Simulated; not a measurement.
**YbSe: one input, then a changed one**

The cell is COD entry 1010894, as deposited and not checked against the literature; nothing was relaxed. It is an old determination, and later ones may differ.

First run: DFT, PBEsol, all-electron LAPW, scalar-relativistic.

Command: `dft run input.yaml --threads 1 --pin off --max-ram 3072MiB --backend cpu --events-out ev --progress --plain --runs-dir out` The run took 50 s on 1 thread of Intel(R) Xeon(R) Platinum 8259CL CPU @ 2.50GHz (Skylake/Cascade Lake), on a shared host.

```yaml
crystal:
  lattice:
    - [0.0, 2.9335, 2.9335]
    - [2.9335, 0.0, 2.9335]
    - [2.9335, 2.9335, 0.0]
  atoms:
    - { symbol: Yb, position: [0.0, 0.0, 0.0] }
    - { symbol: Se, position: [0.5, 0.5, 0.5] }
kpoints:
  mp_grid: { grid: [11, 11, 11] }
  band_path:
    path:
      - [0.0, 0.0, 0.0]
      - [0.5, 0.0, 0.5]
      - [0.625, 0.25, 0.625]
      - [0.375, 0.375, 0.75]
      - [0.0, 0.0, 0.0]
      - [0.5, 0.5, 0.5]
      - [0.5, 0.25, 0.75]
      - [0.5, 0.0, 0.5]
    npoints: 5
scf:
  occupations: { method: fermi_dirac, width: 0.08 }
hamiltonian:
  xc: pbesol
  pseudopotentials: { kind: all_electron, lapw: { basis_error: 0.00025 } }
output:
  forces: true
  stress: true
  eigenvalues: true
```

Result: converged; pressure -3.58 GPa; no gap on the k mesh; 13 SCF iterations.

Semilocal functionals without a Hubbard term describe localised f shells poorly; where the shell is localised, the real material differs.

Spin–orbit coupling is left out, though it moves levels of the heavy atoms by tenths of an eV or more.

The input is then changed:

```diff
@@ -8,5 +8,5 @@
     - { symbol: Se, position: [0.5, 0.5, 0.5] }
 kpoints:
-  mp_grid: { grid: [11, 11, 11] }
+  mp_grid: { grid: [11, 11, 11], shift: [0.5, 0.5, 0.5] }
   band_path:
     path:
@@ -23,5 +23,5 @@
   occupations: { method: fermi_dirac, width: 0.08 }
 hamiltonian:
-  xc: pbesol
+  xc: lda
   pseudopotentials: { kind: all_electron, lapw: { basis_error: 0.00025 } }
 output:
```

(1) What does the second run give?

Answers

(1) It converged; pressure -5.80 GPa; no gap on the k mesh; 12 SCF iterations.
